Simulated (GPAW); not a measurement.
# HfTe2 (P-3m1) in GPAW: equation of state

How stiff is HfTe2 in PBEsol, and what volume does it want? The cell is scaled to several volumes.

All numbers are computed with GPAW 26.7.0; they aren't measurements. Logs are shortened: lines on timing, memory, paths and dates and some standing lists are left out, and cuts for length are marked. The log counts tension as positive stress, the text compression.

**1. The crystal as given**

The structure is trigonal, space group P-3m1 (No. 164). The conventional cell has a = 3.992 Å, b = 3.992 Å, c = 7.032 Å, α = 90.00°, β = 90.00°, γ = 120.00°. Hf (site symmetry -3m) has 6 Te at 2.89 Å as nearest neighbours. Te (site symmetry 3m) has 3 Hf at 2.89 Å as nearest neighbours.

The cell is a database's computed one.

**2. Equation of state, PBEsol**

File run.py:

```python
from ase import Atoms
from ase.eos import EquationOfState
from ase.io import Trajectory
from ase.units import GPa
from gpaw import GPAW, PW, setup_paths

setup_paths.insert(0, '.')

atoms = Atoms(['Hf', 'Te', 'Te'],
              cell=[[3.9924001523, 0.0, 0.0],
                    [-1.9962000762, 3.457519954, 0.0],
                    [0.0, 0.0, 7.03236271]],
              scaled_positions=[[0.0, 0.0, 0.0],
                                [0.6666666667, 0.3333333333, 0.75269935],
                                [0.3333333333, 0.6666666667, 0.24730065]],
              pbc=True)

traj = Trajectory('eos.traj', 'w')
volumes, energies = [], []
for x in [0.94, 0.96, 0.98, 1.0, 1.02, 1.04, 1.06]:
    a = atoms.copy()
    a.set_cell(atoms.cell * x**(1 / 3), scale_atoms=True)
    calc = GPAW(mode=PW(600),
                xc='PBEsol',
                kpts={'size': (8, 8, 4), 'gamma': True},
                occupations={'name': 'fermi-dirac', 'width': 0.05},
                nbands=24,
                convergence={'density': 1e-05, 'energy': 1e-05},
                maxiter=150,
                txt=f'eos-{x:.2f}.txt')
    a.calc = calc
    energies.append(a.get_potential_energy(force_consistent=True))
    volumes.append(a.get_volume())
    p = -a.get_stress()[:3].mean() / GPa
    calc.write(f'eos-{x:.2f}.gpw')
    traj.write(a)
    print(f'{x:.2f} {volumes[-1]:10.4f} A^3 {energies[-1]:14.6f} eV {p:9.3f} GPa', flush=True)

v0, e0, B = EquationOfState(volumes, energies, eos='birchmurnaghan').fit()
print(f'V0 = {v0:.4f} A^3, E0 = {e0:.6f} eV, B0 = {B / GPa:.2f} GPa')
```

Potentials or basis: PAW data sets generated in the run's folder for this functional, pw.

Launch:

```
gpaw-setup -f PBEsol Hf Te
OMP_NUM_THREADS=1 python run.py
```

The program printed:

```text
__  _  _
 | _ |_)|_||  |
 |__||  | ||/\| - 26.7.0

Input parameters:
  mode=PW(ecut=600.0),
  convergence={'density': 1e-05, 'energy': 1e-05},
  kpts=MonkhorstPack(size=(8, 8, 4), gamma=True),
  maxiter=150,
  nbands=24,
  occupations=Occupations(name='fermi-dirac', width=0.05),
  xc=XC(name='PBEsol')

Diagonalizing LCAO Hamiltonian
Converting LCAO to pw mode

             Te

         Te

       Hf

Atoms  # Å, Bohr magnetons
|   | symbol |         x |        y |        z |    initial magnetic moments |
|---|--------|-----------|----------|----------|-----------------------------|
| 0 |     Hf |  0.000000 | 0.000000 | 0.000000 | ( 0.0000,  0.0000,  0.0000) |
| 1 |     Te |  1.955450 | 1.128980 | 5.185199 | ( 0.0000,  0.0000,  0.0000) |
| 2 |     Te | -0.000000 | 2.257959 | 1.703606 | ( 0.0000,  0.0000,  0.0000) |

Unit cell  # Å
| periodic |         x |        y |        z |  lengths |     angles |
|----------|-----------|----------|----------|----------|------------|
|      yes |  3.910900 | 0.000000 | 0.000000 | 3.910900 |  90.000000 |
|      yes | -1.955450 | 3.386939 | 0.000000 | 3.910900 |  90.000000 |
|      yes |  0.000000 | 0.000000 | 6.888805 | 6.888805 | 120.000000 |

Number of symmetries: 12
Symmetry operations  # r_c * U_cc + t_c -> r_c
|    | kind |            matrix            |
|----|------|------------------------------|
|  0 |  σ   |  1, 1, 0,  0,-1, 0,  0, 0, 1 |
|  1 |  S6  |  1, 1, 0, -1, 0, 0,  0, 0,-1 |
|  2 |  E   |  1, 0, 0,  0, 1, 0,  0, 0, 1 |
|  3 |  C2  |  1, 0, 0, -1,-1, 0,  0, 0,-1 |
|  4 |  C2  |  0, 1, 0,  1, 0, 0,  0, 0,-1 |
|  5 |  C3  |  0, 1, 0, -1,-1, 0,  0, 0, 1 |
|  6 |  S6  |  0,-1, 0,  1, 1, 0,  0, 0,-1 |
|  7 |  σ   |  0,-1, 0, -1, 0, 0,  0, 0, 1 |
|  8 |  σ   | -1, 0, 0,  1, 1, 0,  0, 0, 1 |
|  9 |  i   | -1, 0, 0,  0,-1, 0,  0, 0,-1 |
| 10 |  C3  | -1,-1, 0,  1, 0, 0,  0, 0, 1 |
| 11 |  C2  | -1,-1, 0,  0, 1, 0,  0, 0,-1 |

BZ-sampling:
  Number of BZ points: 256
  Number of IBZ points: 35

  Monkhorst-Pack size: [8, 8, 4]
  Monkhorst-Pack shift: [0.0625, 0.0625, 0.125]

K-points  # in reciprocal-cell coordinates
|     |                                coordinates |     weight |
|-----|--------------------------------------------|------------|
|   0 | (  0.00000000,   0.00000000,   0.00000000) | 0.00390625 |
|   1 | (  0.00000000,   0.00000000,   0.25000000) | 0.00781250 |
|   2 | (  0.00000000,   0.00000000,   0.50000000) | 0.00390625 |
|   3 | (  0.12500000,   0.00000000,  -0.25000000) | 0.02343750 |
|   4 | (  0.12500000,   0.00000000,   0.00000000) | 0.02343750 |
|   5 | (  0.12500000,   0.00000000,   0.25000000) | 0.02343750 |
|   6 | (  0.12500000,   0.00000000,   0.50000000) | 0.02343750 |
|   7 | (  0.25000000,  -0.12500000,   0.00000000) | 0.02343750 |
|   8 | (  0.25000000,  -0.12500000,   0.25000000) | 0.04687500 |
|   9 | (  0.25000000,  -0.12500000,   0.50000000) | 0.02343750 |
| ... |                                            |            |
|  34 | (  0.50000000,   0.50000000,   0.50000000) | 0.01171875 |

Plane wave coefficients: 3069
Cutoff: 600.0 eV

Spin-components: 1 (collinear spins)
Bands:           24
Projectors:      16
Spin-degeneracy: 2
Datatype:        complex128

Parallelization:
  kpt:    1
  domain: 1
  band:   1

Density:
  Valence electrons: 24.0
  Components: 1
  Grid points: [24 24 40]
  Charge: 0.0  # |e|

Potential:
  Grid points: [24 24 40]

species:
  Hf:
    name:    Hafnium
    Z:       72.0
    valence: 12
    core:    60
    charge:  0.0  # [|e|]
    compensation charges:
      type: gauss
      rc: 0.41  # [Å]
      lmax: 2
    cutoffs:
      filter: 2.36  # [Å]
      core: 4.02  # [Å]
    projectors
    | kind |    occ | energy [eV] | rcut [Å] |
    |------|--------|-------------|----------|
    |   5s |  2.000 |     -66.855 |    1.397 |
    |   6s |  2.000 |      -5.120 |    1.397 |
    |   5p |  6.000 |     -35.615 |    1.307 |
    |   6p |  0.000 |      -1.375 |    1.307 |
    |   5d |  2.000 |      -2.724 |    1.334 |
    |    d |        |      24.487 |    1.334 |

    Using partial waves for Hf as LCAO basis

  Te:
    name:    Tellurium
    Z:       52.0
    valence: 6
    core:    46
    charge:  0.0  # [|e|]
    compensation charges:
      type: gauss
      rc: 0.36  # [Å]
      lmax: 2
    cutoffs:
      filter: 2.09  # [Å]
      core: 3.17  # [Å]
    projectors
    | kind |    occ | energy [eV] | rcut [Å] |
    |------|--------|-------------|----------|
    |   5s |  2.000 |     -15.132 |    1.180 |
    |   5p |  4.000 |      -5.970 |    1.196 |
    |    s |        |      12.080 |    1.180 |
    |    p |        |      21.241 |    1.196 |
    |    d |        |       0.000 |    1.238 |

    Using partial waves for Te as LCAO basis

Reference energy: -779186.192474  # eV

eigensolver:
  PPCG
  Converge bands: occupied
  niter=2

density mixing:
  MSR1-Mixer
  Pratt-step length: 0.05
  Maximum mixing coefficient: 0.75
  Old densities: 10
  SVD Regularization: 0.005
  Good broyden scale: 1.0
  Trust region scale: 1.0
  Backstep threshold: 4.0
  History deletion threshold: 6.0
  Fourier metric: weight=20.0, sigma=0.015

occupation numbers:
  Fermi-Dirac:
    width: 0.0500  # eV

poisson solver:
  ecut: 4800.0  # eV

xc functional:
  name: PBEsol with 2 nearest neighbor stencil

convergence criteria:
- Maximum integral of absolute [dens]ity change: 1e-05 electrons / valence electron
- Maximum [total energy] change in last 3 cyles: 1e-05 eV / valence electron
- Maximum integral of absolute [eigenst]ate change: 4e-08 eV^2 / valence electron
maximum number of iterations: 150

SCF iterations
|iter     | |      energy | eigst |  dens |
|---------|-|-------------|-------|-------|
|iter:   1| |  -17.839361 | -0.17 |       |
|iter:   2| |  -17.803858 | -2.21 | -1.20 |
|iter:   3| |  -17.666735 | -1.93 | -1.23 |
|iter:   4| |  -17.679448 | -2.65 | -1.68 |
|iter:   5| |  -17.650809 | -3.42 | -1.74 |
|iter:   6| |  -17.650840 | -4.23 | -2.32 |
|iter:   7| |  -17.650858c| -5.61 | -3.13 |
|iter:   8| |  -17.650856c| -7.02 | -3.86 |
|iter:   9| |  -17.650856c| -7.46c| -4.48 |
|iter:  10| |  -17.650856c| -8.16c| -5.30c|

Converged in 10 steps
Energy contributions relative to reference atoms: (reference = -779186.192474)

Energy contributions:
  Kinetic:          31.444262
  Coulomb:         -31.266505
  Zero:             -0.180718
  External:          0.000000
  Xc:              -17.644352
  Entropy:          -0.007085
  Spinorbit:         0.000000
  ----------------------------
  Free energy:     -17.654399
  Extrapolated:    -17.650856

dipole moment: (-7.099436, -12.296583, -25.010422)  # |e|*Ang

Fermi level: 6.219
Eigenvalues  # (at kpt = [0.000, 0.000, 0.000])
| band index |      eig [eV] | occ [0-2] |
|------------|---------------|-----------|
|          0 |       -56.303 |     2.000 |
|        ... |               |           |
|          2 |       -25.125 |     2.000 |
|          3 |       -25.125 |     2.000 |
|          4 |        -6.105 |     2.000 |
|          5 |        -4.646 |     2.000 |
|          6 |         1.048 |     2.000 |
|          7 |         3.967 |     2.000 |
[... 8 lines left out ...]
|         16 |        10.553 |     0.000 |
|         17 |        10.716 |     0.000 |
|        ... |               |           |
|         23 |        17.182 |     0.000 |

No gap
No difference between direct/indirect transitions

Stress tensor  # eV/Ang^3
|         x |         y |         z |
|-----------|-----------|-----------|
| -0.007398 | -0.000000 |  0.000000 |
| -0.000000 | -0.007398 |  0.000000 |
|  0.000000 |  0.000000 | -0.017206 |

# Writing to eos-0.94.gpw (mode='')
```

Wall time 1.9 min (1 thread of AMD EPYC 9R45 (Zen 5), shared host); peak memory 0.26 GiB.

What came out:

| Item | Value |
| --- | --- |
| Equilibrium volume | 31.21 Å³/atom |
| Bulk modulus at fixed shape and positions | 64 GPa |
| Pressure derivative of the bulk modulus | 4.0 |

Energy against volume, from the lowest point:
```csv
volume (Å³/atom),energy (meV/atom)
30.416,4.03
31.063,0.00
31.711,1.42
32.358,7.79
33.005,18.62
33.652,33.47
34.299,51.92
```

Caveat: the cell was scaled at fixed shape and fractional positions, which overstates the stiffness of a crystal with free parameters, most of all of layers and chains; this functional lacks dispersion, which binds the layers, so the pressure and a relaxed spacing across them are unreliable. The run has no spin-orbit coupling, so splittings on Hf, Te are missing.
